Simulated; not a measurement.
## LiSi: distorted cells

These are results of DFT PBE, scalar-relativistic, plane waves, PAW, not measurements.

Plane waves to 420 eV, a k mesh through Γ of 10×10×10 on the computed 4-atom cell and Gaussian smearing (0.10 eV); no spin polarisation.

Reference cell:

```
Li Si
1.0
     0.00000    3.11061    3.11061
     3.11061    0.00000    3.11061
     3.11061    3.11061    0.00000
Li Si
2 2
Direct
  0.50000 0.50000 0.50000
  0.75000 0.75000 0.75000
  0.25000 0.25000 0.25000
  0.00000 0.00000 0.00000
```

Each variant moves atoms of this cell by the vectors given, if any (Å), and then applies a symmetric strain (tensor components, Cartesian axes). The reference cell isn't relaxed at this level. Energies are per atom at zero smearing, counted from the lowest variant. Pressure is positive in compression.

1. strain (xx yy zz yz xz xy, %) 2.46 0.47 -1.54 0.96 -0.46 0.30; moves: Li1 (0.119, 0.031, -0.035); Li2 (-0.061, 0.128, -0.068); Si3 (-0.116, -0.164, 0.053); Si4 (0.058, 0.005, 0.050)
2. no strain; moves: Si3 (0.000, 0.045, 0.000)
3. strain (xx yy zz yz xz xy, %) -8.72 0.27 0.27 0.00 0.00 0.00; moves: Li1 (-0.100, 0.000, 0.000); Li2 (-0.100, 0.000, 0.000); Si3 (0.100, 0.000, 0.000); Si4 (0.100, 0.000, 0.000)

```csv
result,ΔE (meV/atom),P (GPa),largest force (eV/Å)
A,11.4,3.92,0.32
B,0.0,0.15,0.05
C,31.3,0.48,0.72
```

(1) Which variant gave which result?

Answers

(1) A is 3, B is 2, C is 1.

Run times: 3 timed runs behind this (PBE single point; inputs of 4 atoms) needed 5.6 to 31 s of wall time each, on one thread (processor not recorded). The program was a development build.
